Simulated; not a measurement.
YSi under changes of volume

One of the cells (21.708 Å³/atom); the others are scaled copies at fixed shape and fractional positions:

```
CELL_PARAMETERS angstrom
2.14330 -5.28377 0.00000
2.14330 5.28377 0.00000
0.00000 0.00000 3.83365
ATOMIC_POSITIONS crystal
Y 0.85937 0.14063 0.25000
Y 0.14063 0.85937 0.75000
Si 0.57552 0.42448 0.25000
Si 0.42448 0.57552 0.75000
```

The cell is a database's computed one.

```yaml
Program: an electronic-structure code
Functional: LDA
Potentials_or_basis: built-in PAW
Cutoff: "420 eV (not typed: the program's choice for these potentials)"
k_mesh: 7 × 7 × 7
Occupations: fermi-dirac, width 0.05 eV
Spin: spin-orbit coupling, no magnetisation
```

| volume (Å³/atom) | energy over the lowest point (meV/atom) | pressure (GPa) | largest force (eV/Å) |
| --- | --- | --- | --- |
| 20.405 | 0.00 | 0.9 | 0.079 |
| 20.839 | 0.47 | -1.2 | 0.064 |
| 21.273 | 6.39 | -3.1 | 0.070 |
| 21.708 | 17.20 | -4.8 | 0.099 |
| 22.142 | ? | ? | ? |
| 22.576 | 51.53 | -7.7 | 0.148 |
| 23.010 | 74.18 | -9.0 | 0.170 |

Q: What does the run at 22.142 Å³/atom give?

A: Energy over the lowest point 32.40 meV/atom; pressure -6.4 GPa; largest force 0.124 eV/Å.

Worked out: A Birch-Murnaghan fit of order 3 (a polynomial in V^(-2/3)) to the other rows has its minimum at 20.59 Å³/atom with B0 = V·E''(V) = 101 GPa and B' = 4.2 at fixed shape and positions, which overstates the stiffness. It gives 32.40 meV/atom at 22.142 Å³/atom, against the run's 32.40, and -dE/dV = -6.4 GPa, against -6.4.

Energies are extrapolated to zero smearing.

Caveats: the PAW data sets come from PBE, with cores solved anew for the run's functional, which leaves a small shift of forces and pressure.

Run times: 7 timed runs behind this (LDA single point with spin-orbit coupling; inputs of 4 atoms) needed 31 to 50 s of wall time each (median 34 s), on 2 threads of Intel Xeon at 2.5 GHz (Skylake/Cascade Lake). Launch command: `dft run input.yaml --threads 2 --pin off --max-ram 5120MiB --backend cpu --events-out ev --progress --plain --runs-dir out`. The hosts were shared, so the times are rough. The program was a development build.
